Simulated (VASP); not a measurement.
# AlN: X-ray absorption by the Bethe-Salpeter equation

AlN, F-43m (no. 216), 2 atoms in the cell. PBE, X-ray absorption, Bethe-Salpeter equation; PAW potentials Al_GW, N_GW (PBE set).

Element with the hole: Al; Shell: 1s.

## Input

INCAR.step1:
```
SYSTEM = AlN
ALGO = Normal ; EDIFF = 1E-8
ENCUT = 450 ; GGA = PE
ISMEAR = 0 ; LASPH = .TRUE.
LCHARG = .FALSE. ; LWAVE = .TRUE.
PREC = Normal ; SIGMA = 0.01
```

INCAR.step2, as INCAR.step1 but for:
```
- ALGO = Normal
+ ALGO = Exact
+ ISTART = 1
+ LOPTICS = .TRUE.
+ NBANDS = 64
+ NELM = 1
```

INCAR.step3, as INCAR.step2 but for:
```
- ALGO = Exact
- LOPTICS = .TRUE.
- NELM = 1
+ ALGO = EVGW0
+ ENCUTGW = 75
+ KPAR = 4
+ NBANDSGW = 24
+ NELMGW = 1
+ NOMEGA = 48
+ PRECFOCK = Fast
```

INCAR.step4:
```
SYSTEM = AlN
ALGO = BSE ; ANTIRES = 0
CH_AMPLIFICATION = 1000.0 ; CLL = 0
CLN = 1 ; CLNT = 1
CSHIFT = 0.3 ; EDIFF = 1E-8
ENCUT = 450 ; ENCUTGW = 75
GGA = PE ; IBSE = 2
ICORELEVEL = 2 ; ISMEAR = 0
ISTART = 1 ; LASPH = .TRUE.
LCHARG = .FALSE. ; LWAVE = .FALSE.
NBANDS = 64 ; NBANDSO = 0
NBANDSV = 20 ; PREC = Normal
PRECFOCK = Fast ; SIGMA = 0.01
```

KPOINTS:
```
Automatic mesh
0
Gamma
  8 8 8
  0 0 0
```

POSCAR:
```
AlN
1.0
    0.0000000000      2.1839935596      2.1839935596
    2.1839935596      0.0000000000      2.1839935596
    2.1839935596      2.1839935596      0.0000000000
Al N
1 1
Direct
    0.0000000000      0.0000000000      0.0000000000
    0.2500000000      0.2500000000      0.2500000000
```

Commands (each step's output is kept before the next begins):
```
cat potpaw_PBE.64/Al_GW/POTCAR potpaw_PBE.64/N_GW/POTCAR > POTCAR
cp INCAR.step1 INCAR
mpirun -np 4 vasp_std > vasp.out
cp INCAR.step2 INCAR
mpirun -np 4 vasp_std > vasp.out
cp INCAR.step3 INCAR
mpirun -np 4 vasp_std > vasp.out
cp INCAR.step4 INCAR
mpirun -np 4 vasp_std > vasp.out
```

## Result

- Onset on the program's own scale (eV): 1519.4
- Main peak above the onset (eV): 6.7

Peaks of the broadened spectrum:

| Above the onset (eV) | Height relative to the largest peak |
|---|---|
| 1.9 | 0.24 |
| 3.5 | 0.25 |
| 6.7 | 1.00 |
| 8.1 | 0.86 |
| 11.3 | 0.29 |
| 12.9 | 0.32 |
| 14.4 | 0.20 |
| 16.1 | 0.18 |

Spectrum, largest value 1:

| Energy from the onset (eV) | Intensity |
|---|---|
| -3 | 0.01 |
| -2 | 0.01 |
| -1 | 0.03 |
| 0 | 0.12 |
| 1 | 0.15 |
| 2 | 0.24 |
| 3 | 0.22 |
| 4 | 0.21 |
| 5 | 0.25 |
| 6 | 0.63 |
| 7 | 0.91 |
| 8 | 0.85 |
| 9 | 0.48 |
| 10 | 0.35 |
| 11 | 0.28 |
| 12 | 0.25 |
| 13 | 0.32 |
| 14 | 0.20 |
| 15 | 0.17 |
| 16 | 0.18 |
| 17 | 0.14 |
| 18 | 0.18 |
| 19 | 0.35 |
| 20 | 0.34 |

The onset is where the spectrum, broadened by 0.6 eV, first reaches half the height of its first peak; its absolute energy rests on the level of a frozen core, so only differences between like runs count.

VASP 6.6.1 took 2771 s on 4 cores (Intel Xeon Platinum 8488C (Sapphire Rapids)), a shared host.
